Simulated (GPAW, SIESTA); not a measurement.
This is a calculation of TiP for GPAW 26.7.0 (ASE script). The cell comes from a database or a generator and needn't be the stable form of this composition.

run.py

```python
from ase import Atoms
from ase.dft.bandgap import bandgap
from ase.io import write
from ase.units import Bohr, GPa
from gpaw import GPAW, PW, setup_paths
from gpaw.elf import elf_from_dft_calculation

setup_paths.insert(0, '.')

atoms = Atoms(['Ti', 'Ti', 'P', 'P'],
              cell=[[4.2339101657, 0.0, 0.0],
                    [-2.1169550828, 3.6666737608, 0.0],
                    [0.0, 0.0, 4.870924]],
              scaled_positions=[[0.3333333333, 0.6666666667, 0.25],
                                [0.6666666667, 0.3333333333, 0.75],
                                [0.6666666667, 0.3333333333, 0.25],
                                [0.3333333333, 0.6666666667, 0.75]],
              pbc=True)

calc = GPAW(mode=PW(600),
            xc='PBEsol',
            kpts={'size': (7, 7, 6), 'gamma': True},
            occupations={'name': 'fermi-dirac', 'width': 0.05},
            nbands=33,
            convergence={'density': 1e-05, 'energy': 1e-05},
            maxiter=150,
            txt='gpaw.txt')
atoms.calc = calc
energy = atoms.get_potential_energy()
forces = atoms.get_forces()
stress = atoms.get_stress()
calc.write('gs.gpw')
write('result.traj', atoms)
print(f'Energy: {energy:.6f} eV')
print('Forces (eV/A):')
print(forces.round(4))
print('Stress (GPa):', (stress / GPa).round(3))
print('Fermi level:', round(calc.get_fermi_level(), 4), 'eV')
print(f'Gap: {bandgap(calc)[0]:.4f} eV, direct: {bandgap(calc, direct=True)[0]:.4f} eV')

# fields on the real-space grid
write('density.cube', atoms, data=calc.get_pseudo_density() * Bohr**3)
write('potential.cube', atoms, data=calc.get_electrostatic_potential())
write('elf.cube', atoms, data=elf_from_dft_calculation(calc).data)
```

Potentials or basis: PAW data sets generated in the run's folder for this functional, pw.

Run with:

```sh
$ gpaw-setup -f PBEsol P Ti
$ OMP_NUM_THREADS=1 python run.py
```

What does the same run look like in SIESTA 5.4.2? Potentials or basis there: files PseudoDojo sr-pbesol-0.4.1-standard, DZP (energy shift 0.003 Ry; two zetas on semicore shells).

As run (cutoffs and basis follow the program's own potentials, and thresholds, step limits or extra output files can differ):

TiP.fdf

```
SystemName                      TiP
SystemLabel                     TiP
NumberOfSpecies                 2
NumberOfAtoms                   4
%block ChemicalSpeciesLabel
  1  22 Ti
  2  15 P
%endblock ChemicalSpeciesLabel

LatticeConstant                 1.0 Ang
%block LatticeVectors
     4.2339101657     0.0000000000     0.0000000000
    -2.1169550828     3.6666737608     0.0000000000
     0.0000000000     0.0000000000     4.8709240000
%endblock LatticeVectors
AtomicCoordinatesFormat         Fractional
%block AtomicCoordinatesAndAtomicSpecies
     0.3333333333     0.6666666667     0.2500000000  1  Ti
     0.6666666667     0.3333333333     0.7500000000  1  Ti
     0.6666666667     0.3333333333     0.2500000000  2  P
     0.3333333333     0.6666666667     0.7500000000  2  P
%endblock AtomicCoordinatesAndAtomicSpecies

%block kgrid.MonkhorstPack
    7   0   0  0.0
    0   7   0  0.0
    0   0   6  0.0
%endblock kgrid.MonkhorstPack
XC.Functional                   GGA
XC.Authors                      PBEsol
PAO.BasisSize                   DZP
PAO.EnergyShift                 0.003 Ry
Mesh.Cutoff                     800 Ry
OccupationFunction              FD
ElectronicTemperature           0.05 eV
MaxSCFIterations                120
SCF.MustConverge                false
SCF.Mixer.Method                Pulay
SCF.Mixer.Weight                0.25
SCF.Mixer.History               8
SCF.DM.Tolerance                5.0e-05
SCF.H.Tolerance                 1.0e-03 eV
WriteForces                     true
Charge.Mulliken                 end
%block PAO.Basis
  Ti 5
  n=3 0 2
    3.151 0.000
  n=4 0 2
    8.703 0.000
  n=3 1 2
    3.568 0.000
  n=4 1 1
    8.703
  n=3 2 2
    6.267 0.000
%endblock PAO.Basis
```

Potentials or basis: PseudoDojo 0.4 standard (PBEsol files), converted to PSML, two zetas on semicore shells, DZP (energy shift 0.003 Ry; two zetas on semicore shells).

Run with:

```bash
$ siesta TiP.fdf > TiP.out 2>&1
```

Both were run:

|  | GPAW | SIESTA |
| --- | --- | --- |
| Pressure | -3.5 GPa | -2.8 GPa |

Pressure is positive in compression.

Wall times with 4 atoms in the input: PBEsol single point in GPAW, 53 s on one thread of Arm Neoverse V2. The times give a sense of scale. The hosts were shared with other jobs, which can slow a run.
